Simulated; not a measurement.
# Co2P: further runs on the relaxed cell

An exercise on one series of results from a longer session: the logs are not shown, and one member is left open.

Program: an electronic-structure code. Level of theory: DFT PBE, scalar-relativistic, plane waves, PAW. These are calculated values, not measurements.

2 further runs of the same task are left out: 2 set aside as unsound or not needed.

## The starting structure

It takes space group Pnma (No. 62, orthorhombic). Conventional cell: a = 5.517 Å, b = 3.507 Å, c = 6.585 Å, α = 90.00°, β = 90.00°, γ = 90.00°. Around Co (site symmetry m) lie 5 P at 2.25 to 2.54 Å. Co (site symmetry m) is surrounded by 4 P at 2.15 to 2.22 Å. P (site symmetry m) has 9 Co at 2.15 to 2.54 Å as nearest neighbours.

As a file:

```xyz
12
Lattice="5.5173 0.0000 0.0000 0.0000 3.5075 0.0000 0.0000 0.0000 6.5849" Properties=species:S:1:pos:R:3 pbc="T T T"
Co    0.1765    2.6306    2.1896
Co    5.3407    0.8769    4.3953
Co    2.5821    0.8769    5.4821
Co    2.9352    2.6306    1.1028
Co    0.7950    2.6306    6.1526
Co    4.7223    0.8769    0.4323
Co    1.9637    0.8769    2.8602
Co    3.5536    2.6306    3.7247
P     4.1433    2.6306    5.7890
P     1.3740    0.8769    0.7959
P     4.1326    0.8769    2.4966
P     1.3847    2.6306    4.0883
```

It is the result of an earlier relaxation at this level (volume 10.62 Å³/atom; gap on the mesh: none (metal), site moments up to 0.2 μB).

Set-up of the first run:

Input file input.yaml:

```yaml
crystal:
  lattice:
    - [5.5172774505, 0.0, 0.0]
    - [0.0, 3.5074786326, 0.0]
    - [0.0, 0.0, 6.5849186168]
  atoms:
    - { symbol: Co, position: [0.0319993386, 0.75, 0.332522839], spin: 0.24 }
    - { symbol: Co, position: [0.9680006614, 0.25, 0.667477161], spin: 0.24 }
    - { symbol: Co, position: [0.4680006614, 0.25, 0.832522839], spin: 0.24 }
    - { symbol: Co, position: [0.5319993386, 0.75, 0.167477161], spin: 0.24 }
    - { symbol: Co, position: [0.1440851052, 0.75, 0.9343532538], spin: 0.16 }
    - { symbol: Co, position: [0.8559148948, 0.25, 0.0656467462], spin: 0.16 }
    - { symbol: Co, position: [0.3559148948, 0.25, 0.4343532538], spin: 0.16 }
    - { symbol: Co, position: [0.6440851052, 0.75, 0.5656467462], spin: 0.16 }
    - { symbol: P, position: [0.7509666784, 0.75, 0.8791348408] }
    - { symbol: P, position: [0.2490333216, 0.25, 0.1208651592] }
    - { symbol: P, position: [0.7490333216, 0.25, 0.3791348408] }
    - { symbol: P, position: [0.2509666784, 0.75, 0.6208651592] }
basis:
  ecutwfc: 420
kpoints:
  mp_grid: { grid: [6, 10, 6] }
hamiltonian:
  xc: pbesol
scf:
  occupations: { method: gaussian, width: 0.1 }
output:
  forces: true
  stress: true
  eigenvalues: true
  populations: true
magnetization:
  spin_polarized: true
relax:
  adjacent_minimum: "off"
  f_tol: 0.005
  max_steps: 50
  cell: { stress_tol: 0.05 }
```

On the command line:

```bash
dft run input.yaml --threads 8 --pin off --max-ram 22528MiB --backend cpu --events-out ev --progress --plain --runs-dir out
```

Steps of the session up to this table: The cell under PBEsol; Relaxing with LDA; Relaxing with PBE+D3(BJ).

One of the session's tables, all rows but one given; the rest of the session is left out.

It belongs to the step «One structure, several functionals». 

| functional | a (Å) | b (Å) | c (Å) | volume (Å³/atom) |
| --- | --- | --- | --- | --- |
| PBE | 5.517 | 3.507 | 6.585 | 10.62 |
| PBEsol | 5.414 | 3.470 | 6.526 | 10.22 |
| LDA | ? | ? | ? | ? |
| PBE+D3(BJ) | 5.420 | 3.472 | 6.540 | 10.26 |

Estimate the missing values for LDA.

**Answer.** a (Å): 5.361; b (Å): 3.443; c (Å): 6.476; volume (Å³/atom): 9.96. In the column «a (Å)» it is the lowest.

Caveats from the session: Warnings in the runs' records: seeded moment not kept.

Wall times with 12 atoms in the input, where recorded: PBE cell relaxation, 2.3 min; PBEsol cell relaxation, 5.2 min; PBE+D3(BJ) cell relaxation, 5.3 min; LDA cell relaxation, 5.4 min. They ran on 8 threads (processor not recorded). This isn't a like-for-like benchmark. The program was a development build.
